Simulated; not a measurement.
# YVO4 (I4_1/amd): reference runs

Aim: a first look at YVO4 with PBEsol, on the cell as given and on a disturbed one.

Program: an electronic-structure code. These are calculated values, not measurements. Logs are shortened: lines on timing, memory, paths and dates and some standing lists are left out, and cuts for length are marked.

**1. Starting point**

It takes space group I4_1/amd (No. 141, tetragonal). The conventional cell has a = 7.100 Å, b = 7.100 Å, c = 6.270 Å, α = 90.00°, β = 90.00°, γ = 90.00°. Y (site symmetry -4m2) has 8 O at 2.29 to 2.58 Å as nearest neighbours. V (site symmetry -4m2) has 4 O at 1.64 Å as nearest neighbours. O (site symmetry m) is surrounded by 1 V at 1.64 Å.

**2. Single point, PBEsol, collinear spin, ferromagnetic start**

Input file input.yaml:

```yaml
crystal:
  lattice:
    - [-3.55, 3.55, 3.135]
    - [3.55, -3.55, 3.135]
    - [3.55, 3.55, -3.135]
  atoms:
    - { symbol: "Y", position: [0.75, 0.25, 0.5] }
    - { symbol: "Y", position: [0.0, 0.0, 0.0] }
    - { symbol: V, position: [0.25, 0.75, 0.5], spin: 2.0 }
    - { symbol: V, position: [0.5, 0.5, 0.0], spin: 2.0 }
    - { symbol: O, position: [0.65, 0.84, 0.19] }
    - { symbol: O, position: [0.59, 0.9, 0.69] }
    - { symbol: O, position: [0.65, 0.46, 0.81] }
    - { symbol: O, position: [0.21, 0.9, 0.31] }
    - { symbol: O, position: [0.1, 0.79, 0.69] }
    - { symbol: O, position: [0.16, 0.35, 0.81] }
    - { symbol: O, position: [0.1, 0.41, 0.31] }
    - { symbol: O, position: [0.54, 0.35, 0.19] }
hamiltonian:
  xc: pbesol
  pseudopotentials: { kind: paw }
magnetization:
  spin_polarized: true
kpoints:
  mp_grid: { grid: [6, 6, 6] }
scf:
  occupations: { method: fermi_dirac, width: 0.05 }
output:
  forces: true
  stress: true
  eigenvalues: true
```

Potentials or basis: built-in PAW.

The run is started by

```bash
$ dft run input.yaml --threads 4 --pin off --max-ram 11264MiB --backend cpu --events-out ev --progress --plain --runs-dir out
```

Output:

```text
Warning: RAYON_NUM_THREADS=4 ignored (pool sized by the plan → 4); use --threads N
Engine: dft, aarch64-unknown-linux-gnu
Pseudopotentials: kind: paw
Pseudopotential: Y, paw, valence charge 11, recommended cutoff 420 eV (normal), Y.paw
Pseudopotential: V, paw, valence charge 13, recommended cutoff 420 eV (normal), V.paw
Pseudopotential: O, paw, valence charge 6, recommended cutoff 420 eV (normal), O.paw
Functional definition: PBEsol
  exchange = pbesol_x
  correlation = pbesol_c
Crystal: 12 atoms, lattice volume = 158.035 Å³
Basis set: ecut = 420 eV, 3063 PW (Γ), exchange–correlation on 80×80×80 points (8 copies of the dense FFT grid, shifted against one another)
Bands: 62, of which v1, the nominal top of the filled ones, is band 48 counted from 1 (47 counted from 0)
Symmetry: 16 space group operations
Space group: I41/amd (ITA 141), of the structure as read, at distance tolerance 5.4e-5 Å
Magnetic group: BNS 141.551 (UNI 1211), of the structure as read, at distance tolerance 5.4e-5 Å
k-points: 30 of 216
Non-local potential: Y, projectors of the file, l = 0: 3, l = 1: 2, l = 2: 2, l = 3: 1
Non-local potential: V, projectors of the file, l = 0: 3, l = 1: 2, l = 2: 3, l = 3: 1
Non-local potential: O, projectors of the file, l = 0: 2, l = 1: 2, l = 2: 1
PAW form: soft (Blöchl's): semilocal exchange-correlation on the pseudo side does not see the compensation charge
PAW frozen core: Y, regenerated for the run's functional, and the local potential with it (the file was generated under x = pbe(κ = 0.804, μ = 0.2195149727645171), c = pbe(β = 0.06672455060314922))
PAW frozen core: V, regenerated for the run's functional, and the local potential with it (the file was generated under x = pbe(κ = 0.804, μ = 0.2195149727645171), c = pbe(β = 0.06672455060314922))
PAW frozen core: O, regenerated for the run's functional, and the local potential with it (the file was generated under x = pbe(κ = 0.804, μ = 0.2195149727645171), c = pbe(β = 0.06672455060314922))
PAW one-centre angular grid: Y, 590 points (default); XC on 64 Gauss nodes
PAW one-centre angular grid: V, 590 points (default); XC on 64 Gauss nodes
PAW one-centre angular grid: O, 110 points (default); XC on 64 Gauss nodes
Initial density: superposition of atomic densities (chi_scale 0.1, normalization cell, long waves kept (reshape's long-wave potential 0.01 eV rms))
Starting moments: Σ|m| = 4 μB on 2 of 12 sites
Initial wavefunctions: pseudopotential atomic-orbital guess
Functional: x = pbesol(κ = 0.804, μ = 0.12345679012345678), c = pbesol(β = 0.046)
SCF iter   1: F=—  HF=-17865.569752 eV  |F-HF|=—  |Δ(HF+E_count)|=         —  Δρ=8.20e-2 (↑8.20e-2 ↓5.58e-2)  dr2=8.32e0  dr2_m=5.19e0  M=0.000 μB ∫|m|=0.228 μB  β_m=0.30  ethr=3.10e-3  ⟨swp⟩=5.2  Hψ=12666  notcnv=0  defer=21
Mixer restart at iter 1: flushing history
preconditioner: auto → Resta (q_TF=auto, 2.511 Å⁻¹)  ε∞=4.2  [insulator: Δε(μ)=4.117 eV  Ē_g=14.475 eV  σ=0.050 eV  W_gap=1.00  n_scr=46 (ndim 8)  ℏωp=25.8 eV  f_vac=0.000  D(μ)=0.00/eV (n_scr^D=0)  ε∞_Penn≈4.2]
spin=Collinear: Resta preconditioning applied to the charge; magnetization (m = ρ↑ − ρ↓) channel mixes plain (no charge-response kernel on spin).
SCF iter   2: F=—  HF=-17860.859399 eV  |F-HF|=—  |Δ(HF+E_count)|=    4.71e0  Δρ=4.73e-2 (↑4.50e-2 ↓4.73e-2)  dr2=2.28e0  dr2_m=2.50e0  M=0.000 μB ∫|m|=0.259 μB  β_m=0.49  ethr=3.10e-3  ⟨swp⟩=2.6  Hψ=6573  notcnv=0  defer=591
SCF iter   3: F=—  HF=-17862.147326 eV  |F-HF|=—  |Δ(HF+E_count)|=    1.29e0  Δρ=2.09e-2 (↑1.16e-2 ↓2.09e-2)  dr2=8.43e-1  dr2_m=2.90e-1  M=0.000 μB ∫|m|=0.141 μB  β_m=0.65  ethr=2.38e-3  ⟨swp⟩=2.5  Hψ=5971  notcnv=0  defer=591
SCF iter   4: F=—  HF=-17862.819067 eV  |F-HF|=—  |Δ(HF+E_count)|=   6.72e-1  Δρ=3.64e-3 (↑3.17e-3 ↓3.64e-3)  dr2=7.59e-2  dr2_m=4.81e-4  M=0.000 μB ∫|m|=0.030 μB  β_m=0.72  ethr=8.78e-4  ⟨swp⟩=3.5  Hψ=8047  notcnv=0  defer=590
SCF iter   5: F=—  HF=-17862.809669 eV  |F-HF|=—  |Δ(HF+E_count)|=   9.40e-3  Δρ=1.44e-3 (↑1.44e-3 ↓1.28e-3)  dr2=1.33e-2  dr2_m=7.51e-5  M=0.000 μB ∫|m|=0.011 μB  β_m=0.80  ethr=7.91e-5  ⟨swp⟩=2.0  Hψ=5912  notcnv=0  defer=590
SCF iter   6: F=—  HF=-17862.816855 eV  |F-HF|=—  |Δ(HF+E_count)|=   7.19e-3  Δρ=7.34e-4 (↑7.18e-4 ↓7.34e-4)  dr2=4.28e-3  dr2_m=6.74e-6  M=0.000 μB ∫|m|=0.003 μB  β_m=0.90  ethr=1.39e-5  ⟨swp⟩=2.0  Hψ=5396  notcnv=0  defer=590
SCF iter   7: F=—  HF=-17862.818334 eV  |F-HF|=—  |Δ(HF+E_count)|=   1.48e-3  Δρ=3.69e-4 (↑3.27e-4 ↓3.69e-4)  dr2=8.74e-4  dr2_m=7.20e-7  M=0.000 μB ∫|m|=0.001 μB  β_m=0.95  ethr=4.46e-6  ⟨swp⟩=2.0  Hψ=6610  notcnv=0  defer=590
SCF iter   8: F=—  HF=-17862.818432 eV  |F-HF|=—  |Δ(HF+E_count)|=   9.84e-5  Δρ=3.62e-5 (↑3.62e-5 ↓2.97e-5)  dr2=6.69e-6  dr2_m=2.91e-7  M=0.000 μB ∫|m|=0.000 μB  β_m=0.97  ethr=9.11e-7  ⟨swp⟩=2.1  Hψ=5023  notcnv=0  defer=590
SCF iter   9: F=—  HF=-17862.818426 eV  |F-HF|=—  |Δ(HF+E_count)|=   5.55e-6  Δρ=1.09e-5 (↑7.66e-6 ↓1.09e-5)  dr2=4.50e-7  dr2_m=6.00e-8  M=0.000 μB ∫|m|=0.000 μB  β_m=0.99  ethr=6.97e-9  ⟨swp⟩=2.0  Hψ=5606  notcnv=0  defer=590
SCF iter  10: F=—  HF=-17862.818427 eV  |F-HF|=—  |Δ(HF+E_count)|=   5.21e-7  Δρ=4.05e-6 (↑4.05e-6 ↓1.99e-6)  dr2=7.76e-8  dr2_m=1.87e-9  M=0.000 μB ∫|m|=0.000 μB  β_m=0.99  ethr=4.69e-10  ⟨swp⟩=2.0  Hψ=5336  notcnv=0  defer=590
SCF iter  11: F=—  HF=-17862.818427 eV  |F-HF|=—  |Δ(HF+E_count)|=   9.69e-9  Δρ=5.90e-7 (↑3.01e-7 ↓5.90e-7)  dr2=1.12e-9  dr2_m=5.63e-11  M=0.000 μB ∫|m|=0.000 μB  β_m=1.00  ethr=8.08e-11  ⟨swp⟩=2.0  Hψ=5060  notcnv=0  defer=590
SCF iter  12: F=-17862.818427 eV  HF=-17862.818427 eV  |F-HF|=1.46e-11  |Δ(HF+E_count)|=  7.06e-10  Δρ=1.40e-7 (↑1.40e-7 ↓9.22e-8)  dr2=7.83e-11  dr2_m=1.56e-12  M=0.000 μB ∫|m|=0.000 μB  ethr=1.16e-12  ⟨swp⟩=8.0  Hψ=15843  notcnv=0
SCF 1 converged in 12 iterations: F = -17862.818427 eV  dr2 = 7.83e-11
WARN: the starting moments were not kept: the SCF closed with an absolute magnetisation of 2.2e-6 μB, where they sum to 4 μB in size (2 sites). That is at most 0.1 of that sum. Measured as dr2_m measures the in/out step, that magnetisation stands 4.9e-13 eV from none, at or under the dr2_threshold of 1.0e-7 eV: it is no larger than a step whose dr2_m would equal this threshold. The system may hold no moment; this SCF shows only that its start led to no more than that. To try another start: raise the starting moments (crystal.atoms[].spin, magnetization.per_species, magnetization.initial_magnetization, or on a non-collinear deck that types none of these the spinor_matrix: blocks that start its atoms; where the total moment is fixed, keep their sum and leave initial_magnetization as it is; typed ones take the place of any that the run laid by itself, positive ones on a crystal's lanthanoids without a Hubbard term where scf.initial_density.shell_occupations: [] is typed) or, if the notice of its spin-set hold's release reads "site moments contracting" or "site moments show no strong build", lengthen the hold (scf.mixing.spin_hold: { on: { confirm: 4 } }). Each may lead to a state that holds a moment. A second SCF, from the converged charge density, with the starting moments and any scf.initial_density.shell_occupations laid on it anew, would have followed, and was not run: the deck does not ask for one (magnetization.retry_lost_moments is false, the default). To let it run, set magnetization.retry_lost_moments: true and run the deck again, where that key's refused combinations let it; where memory then withholds it, that run's warning says so.
SCF converged after 12 iterations
Magnetization: 0.0000 μB (48.0000 up, 48.0000 down)
Absolute magnetization: 0.0000 μB (∫|ρ↑−ρ↓|, with the PAW one-centre terms)
Spin contamination: 0.0000 ħ² per cell (⟨S²⟩ above its minimum at these occupations)
Per-site moments (μB) at R_I (Å): [(-2.5895793194816e-8, 0.9440330841991185), (-2.5895793159828946e-8, 0.9440330841991185), (-1.7502201933209838e-7, 0.6783513586780174), (-1.7502201928995918e-7, 0.6783513586780174), (1.360026391017658e-7, 0.6783513586780174), (1.3600263911977524e-7, 0.6783513586780174), (1.360026391085081e-7, 0.6783513586780175), (1.3600263911184106e-7, 0.6783513586780178), (1.3600263902879832e-7, 0.6783513586780175), (1.360026390718919e-7, 0.6783513586780175), (1.3600263908266043e-7, 0.6783513586780178), (1.3600263899762748e-7, 0.6783513586780178)]
Free energy (F): -17862.818427 eV
Harris-Foulkes:  -17862.818427 eV  (|F-HF|=1.46e-11)
Internal energy: -17862.818427 eV  (E = F + TS)
E sigma→0 (E₀):  -17862.818427 eV
Fermi energy:    8.093672 eV
--- Per-component energies (eV) ---
  E_band       = -849.210922
  E_kinetic    = 2690.142852
  E_local      = -7470.292349  (includes V_loc(G=0)·N_el)
  E_nonlocal   = 392.051801
  E_hartree    = 2900.214733
  E_xc         = -1187.538116
  E_vxc        = -1476.788996  (∫ρ·V_xc dr)
  E_paw        = -8935.738580  (= ΣΔE_a)
  E_vpaw       = -784.773867  (= ΣTr[D̂ρ^β])
  E_aug_tail   = 0.020263  (compensation charges beyond the density's cutoff)
  E_ewald      = -6252.558240
  E_core_change = 0.879207  (= ΣΔE_core)
  E_smearing   = -0.000000  (= −TS)
  E_closure    = -0.000000  (closes the sum)
  Σ components = -17862.818427   (vs F -17862.818427, Δ=0.00e0)
--- Forces (eV/Å), atoms counted from 1 ---
  atom   1  Y      0.00000000     0.00000000    -0.00000000
  atom   2  Y     -0.00000000     0.00000000     0.00000000
  atom   3  V     -0.00000000     0.00000000     0.00000000
  atom   4  V      0.00000000     0.00000000    -0.00000000
  atom   5  O      2.09520273     0.00000000     2.62540822
  atom   6  O     -0.00000000     2.09520273     2.62540822
  atom   7  O     -2.09520273    -0.00000000     2.62540822
  atom   8  O      0.00000000    -2.09520273     2.62540822
  atom   9  O      2.09520273     0.00000000    -2.62540822
  atom  10  O     -0.00000000    -2.09520273    -2.62540822
  atom  11  O     -2.09520273     0.00000000    -2.62540822
  atom  12  O     -0.00000000     2.09520273    -2.62540822
  max |Σ_I F_I| component: 4.47e-16 eV/Å
--- Stress (GPa, compression-positive) ---
        7.088043       0.000000       0.000000
        0.000000       7.088043      -0.000000
        0.000000       0.000000      10.258324
  P = ⅓ Tr σ = 8.1448 GPa (81.448 kbar)
--- Band table (eV; the first three rows and the last of 60) ---
  k-point 0 ↑: bands = ["-56.5401", "-56.5394", "-33.7138", "-33.6921", "-30.8216", "-30.8209", "-30.7181", "-30.7181", "-30.7118", "-30.7118", "-14.0911", "-14.0911", "-13.9522", "-13.8223", "-13.8012", "-13.8012", "-10.3646", "-9.7027", "-9.3818", "-9.2821", "-9.2821", "-9.2388", "-8.9949", "-8.9949", "2.1445", "2.3895", "2.4090", "2.5855", "2.5855", "2.9553", "3.2929", "3.3140", "3.5574", "3.5574", "3.7997", "3.9281", "3.9281", "4.0372", "4.1259", "5.1216", "5.1216", "5.1221", "5.8162", "5.8162", "5.9115", "6.0052", "6.0052", "6.4723", "9.6217", "10.6927", "10.7871", "10.8738", "11.5464", "12.0417", "12.0417", "12.3492", "12.4614", "12.4614", "12.7422", "13.5219", "13.7064", "13.7064"]
  k-point 1 ↑: bands = ["-56.5401", "-56.5395", "-33.7123", "-33.6935", "-30.8216", "-30.8209", "-30.7177", "-30.7177", "-30.7122", "-30.7122", "-14.0963", "-14.0776", "-13.9187", "-13.8921", "-13.8289", "-13.7588", "-10.2695", "-9.6839", "-9.4206", "-9.3123", "-9.2714", "-9.2145", "-9.0783", "-8.9909", "2.1869", "2.4270", "2.4538", "2.5765", "2.7246", "2.8807", "3.1841", "3.2795", "3.4021", "3.6849", "3.7714", "3.9248", "3.9856", "4.0526", "4.2284", "5.1001", "5.1968", "5.2261", "5.6813", "5.7119", "5.9093", "5.9410", "5.9572", "6.4078", "9.8036", "10.6446", "10.6492", "10.9554", "11.5422", "11.9510", "11.9586", "12.3027", "12.5717", "12.6169", "12.8366", "13.3892", "13.5370", "13.6703"]
  k-point 2 ↑: bands = ["-56.5400", "-56.5396", "-33.7084", "-33.6975", "-30.8215", "-30.8211", "-30.7165", "-30.7165", "-30.7133", "-30.7133", "-14.0876", "-14.0374", "-13.9769", "-13.8965", "-13.8497", "-13.7498", "-10.0189", "-9.6384", "-9.4404", "-9.3884", "-9.3425", "-9.2984", "-9.1159", "-8.9983", "2.3231", "2.5177", "2.6064", "2.6395", "2.7415", "2.8990", "2.9681", "3.0397", "3.2991", "3.7949", "3.8207", "3.9193", "4.0253", "4.2334", "4.3818", "4.9251", "5.3520", "5.3849", "5.5045", "5.5433", "5.7037", "5.8444", "5.9879", "6.2465", "10.2193", "10.4370", "10.5796", "11.0956", "11.6748", "11.7776", "11.8647", "11.9321", "12.6199", "12.6362", "13.0209", "13.4014", "13.4766", "13.5038"]
  k-point 29 ↓: bands = ["-56.5398", "-56.5398", "-33.7029", "-33.7029", "-30.8212", "-30.8212", "-30.7191", "-30.7191", "-30.7109", "-30.7109", "-14.1129", "-14.1129", "-13.8935", "-13.8935", "-13.7834", "-13.7834", "-9.9979", "-9.9979", "-9.3444", "-9.3444", "-9.2380", "-9.2380", "-9.0414", "-9.0414", "2.4383", "2.4383", "2.5585", "2.5585", "2.7948", "2.7948", "3.5845", "3.5845", "3.6088", "3.6088", "3.8129", "3.8129", "4.2704", "4.2704", "4.4253", "4.4253", "5.3497", "5.3497", "5.3658", "5.3658", "5.3695", "5.3695", "5.6741", "5.6741", "10.6689", "10.6689", "11.1304", "11.1304", "12.0947", "12.0947", "12.1414", "12.1414", "12.6843", "12.6843", "13.0473", "13.0473", "13.4219", "13.4219"]
```

Run time: 17 s. Hardware: 4 threads of Arm Neoverse V1, shared host; peak memory 0.84 GiB.

Results:

```
Free energy            : -17862.8184 eV
Pressure               : 8.1 GPa
Largest force          : 3.359 eV/Å
Band gap on the k mesh : 3.15 eV, direct
Net moment             : 0.00 μB per cell
Absolute moment        : 0.00 μB per cell
```

Forces in eV/Å, atoms in the order of the input:
```
Y    0.000  0.000  0.000
Y    0.000  0.000  0.000
V    0.000  0.000  0.000
V    0.000  0.000  0.000
O    2.095  0.000  2.625
O    0.000  2.095  2.625
O   -2.095  0.000  2.625
O    0.000 -2.095  2.625
O    2.095  0.000 -2.625
O    0.000 -2.095 -2.625
O   -2.095  0.000 -2.625
O    0.000  2.095 -2.625
```

Stress tensor (GPa, compression positive):
```
 7.09  0.00  0.00
 0.00  7.09  0.00
 0.00  0.00 10.26
```

Caveat: the pressure holds a Pulay correction of +0.6 GPa for the finite cutoff; the PAW data sets come from PBE, with cores solved anew for the run's functional, which leaves a small shift of forces and pressure; forces of over 1 eV/Å show positions far from the minimum, so gaps and moduli don't describe the material at rest; the starting moments weren't kept.

(Part 1 of 2 ends here.)
